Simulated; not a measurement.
# Nb2O5: opening a crack plane

Nb2O5, C2/m, a = 12.868 Å, b = 3.820 Å, c = 3.958 Å, β = 90.7°. The structure is a Materials Project entry; whether it is the stable form wasn't checked. The program: PBEsol, PAW, 420 eV, Γ-centred 7×7×2 mesh on 14 atoms, Gaussian smearing 0.05 eV; no spin polarisation. One cut on (100) per cell of 14 atoms is opened rigidly by x, between planes of O and Nb+O that stand 1.89 Å apart; y is the energy per area (15.122 Å², 1 eV/Å² = 16.02 J/m²).

```
x (Å) y (J/m²)
 0.00     0.000
 0.25         ?
 0.50     1.540
 1.00     3.339
 2.00     4.884
 3.00     5.326
 6.00     5.679
```

Question: Fit the universal binding curve y = W[1 − (1 + x/l) e^(−x/l)] to the other rows, give the peak stress, and predict the missing value.

Answer: Least squares gives W = 5.51 J/m² and l = 0.496 Å. The stress dy/dx peaks at x = l with W/(e l) = 40.9 GPa, for rigid faces. The last row already stands above W and still climbs, so W understates the work of separation; the faces are unlike and the gap shrinks from 2.2 to 0.0 eV, as in the field across a polar cut, whose slow tail the form lacks. At x = 0.25: x/l = 0.504, y = 0.504 J/m². The run gave 0.543 J/m², so the fit is 0.039 J/m² too low, within the rms miss on the fitted rows (0.111 J/m²).

Cost: 8 runs of about 8.9 core-minutes in all, on Arm Neoverse V2 (shared hosts).